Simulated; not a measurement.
Runs of the program on NbRu. The structure is cubic, space group Pm-3m (No. 221). The conventional cell has a = 3.184 Å, b = 3.184 Å, c = 3.184 Å, α = 90.00°, β = 90.00°, γ = 90.00°. Ru (site symmetry m-3m) has 8 Nb at 2.76 Å as nearest neighbours. Around Nb (site symmetry m-3m) lie 8 Ru at 2.76 Å.

| task | level | cell | points for each segment of the path | gap on the mesh (eV) | pressure (GPa) | relaxed volume (Å³/atom) |
| --- | --- | --- | --- | --- | --- | --- |
| relaxation of cell and atoms | HSE03 | relaxed | - | none | 0.0 | 15.54 |
| band structure | HSE06 | as given | 4 | none | -9.7 | - |
| relaxation of cell and atoms | HSEsol | relaxed | - | none | 0.0 | 15.21 |
| band structure | HSEsol | as given | 4 | none | (a) | - |

Alike in all rows: potentials or basis built-in PAW; no spin polarisation; k mesh 4 × 4 × 4; cutoff (eV) 420; smearing fermi-dirac 0.05 eV; the mesh is coarse, so values aren't converged.

Task: Estimate the missing entries.

Result: (a) -14.4.

Caveats: all runs use coarse meshes; the PAW data sets come from PBE, with cores solved anew for the run's functional, which leaves a small shift of forces and pressure; the plane-wave basis is chosen anew once the cell has moved, so the energies of steps on either side of that aren't comparable (some runs); the thresholds are loose for stress (some runs).

A k mesh can miss the band edges, and the runs leave out spin-orbit coupling on Nb, Ru.

A gap of «none» marks a metal or a gap under the smearing width.

Wall-clock times with 2 atoms in the input: HSEsol cell relaxation, 27 s; HSE03 cell relaxation, 31 s; HSEsol band structure, 43 s; HSE06 band structure, 54 s. They ran on 2 threads of Arm Neoverse V1 or Arm Neoverse V2. The times give a sense of scale, and aren't a controlled comparison. The hosts were shared with other jobs. The program was a development build.
